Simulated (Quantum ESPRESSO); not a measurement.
SnSeS:

```
CELL_PARAMETERS angstrom
3.76020 0.00000 0.00000
-1.88010 3.25643 0.00000
0.00000 0.00000 6.36403
ATOMIC_POSITIONS crystal
Sn 0.33333 0.66667 0.00765
Se 0.00000 0.00000 0.75771
S 0.66667 0.33333 0.23464
```

The cell comes from a database or a generator and needn't be the stable form of this composition.

* Program: Quantum ESPRESSO 7.5
* Task: single point
* Functional: PBEsol
* Potentials or basis: GBRV 1.5 PBEsol
* Cutoff: 925 eV
* Density cutoff: 7401 eV
* k mesh: 8 × 8 × 4
* Occupations: fermi-dirac, width 0.05 eV
* Spin: no spin polarisation

On this cell: pressure -0.8 GPa; largest force 0.054 eV/Å; band gap on the k mesh 0.92 eV, indirect (least direct gap 1.31 eV).

The same run follows on a disturbed copy (atoms moved at random, drawn with an rms of 0.05 Å):

```xyz
3
Lattice="3.7602 0.0000 0.0000 -1.8801 3.2564 0.0000 0.0000 0.0000 6.3640" Properties=species:S:1:pos:R:3 pbc="T T T"
Sn    0.0019    2.1129    0.0318
Se   -0.0024    0.0209    4.8242
S     1.8642    1.0676    1.4944
```

Q: What does the disturbed cell give?

A: The energy moves by +5.4 meV/atom; pressure -0.6 GPa; largest force 0.499 eV/Å; band gap on the k mesh 0.86 eV, indirect (least direct gap 1.29 eV).

Forces in eV/Å, atoms in the order of the input:
```
Sn  -0.060  0.375  0.324
Se   0.001 -0.306 -0.248
S    0.059 -0.069 -0.076
```

Stress tensor (GPa, compression positive):
```
-1.21  0.00  0.16
 0.00 -0.69  0.74
 0.16  0.74  0.04
```

Caveats: spin-orbit coupling is left out, which moves the levels of the heavy elements; this functional lacks dispersion, which binds the layers, so the pressure and a relaxed spacing across them are unreliable (some runs).

A k mesh can miss the band edges.

Time and hardware: of two timed runs behind this (PBEsol single point; inputs of 3 atoms), the shorter took 53 s of wall time and the longer 2.6 min, on 2 MPI ranks of Arm Neoverse V1. Launch command of the longer: `OMP_NUM_THREADS=1 mpirun -n 2 pw.x -nk 2 -in pw.in > pw.out`. The hosts were shared, so the times are rough.
